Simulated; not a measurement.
Li2S:

```xyz
3
Lattice="0.0000 2.8445 2.8445 2.8445 0.0000 2.8445 2.8445 2.8445 0.0000" Properties=species:S:1:pos:R:3 pbc="T T T"
S     0.0000    0.0000    0.0000
Li    4.2668    4.2668    4.2668
Li    1.4223    1.4223    1.4223
```

- Program: an electronic-structure code
- Task: relaxation of cell and atoms
- Functional: LDA
- Potentials or basis: built-in PAW
- Cutoff: 420 eV (not typed: the program's choice for these potentials)
- k mesh: 8 × 8 × 8
- Occupations: fermi-dirac, width 0.05 eV
- Spin: no spin polarisation

At the start: volume 15.34 Å³/atom.

Task: How do energy, volume and symmetry change on relaxing?

Result: It ends after 5 steps and the volume is 14.38 Å³/atom (-6.3 %); space group Fm-3m (No. 225, to 0.05 Å).

The path:
```tsv
step	energy change (eV)	largest force (eV/Å)	volume (Å³)
1	0.0000	0.0000	46.03
2	-0.0216	0.0000	44.20
3	-0.0253	0.0000	43.03
4	-0.0253	0.0000	43.13
5	-0.0252	0.0000	43.13
```

Final structure:
```
S Li
1.0
     0.00000    2.78344    2.78344
     2.78344    0.00000    2.78344
     2.78344    2.78344    0.00000
S Li
1 2
Direct
  0.00000 0.00000 0.00000
  0.75000 0.75000 0.75000
  0.25000 0.25000 0.25000
```

Caveat: the plane-wave basis is chosen anew once the cell has moved, so the energies of steps on either side of that aren't comparable; the PAW data sets come from PBE, with cores solved anew for the run's functional, which leaves a small shift of forces and pressure.

Run time: the LDA cell relaxation behind this (3 atoms in its input) took 1.5 s of wall time on 2 threads of Intel Xeon Platinum 8488C (Sapphire Rapids), with a peak memory of 0.35 GiB. Command: `dft run input.yaml --threads 2 --pin off --max-ram 5632MiB --backend cpu --events-out ev --progress --plain --runs-dir out`. The host was shared, so the time is rough. The program was a development build.
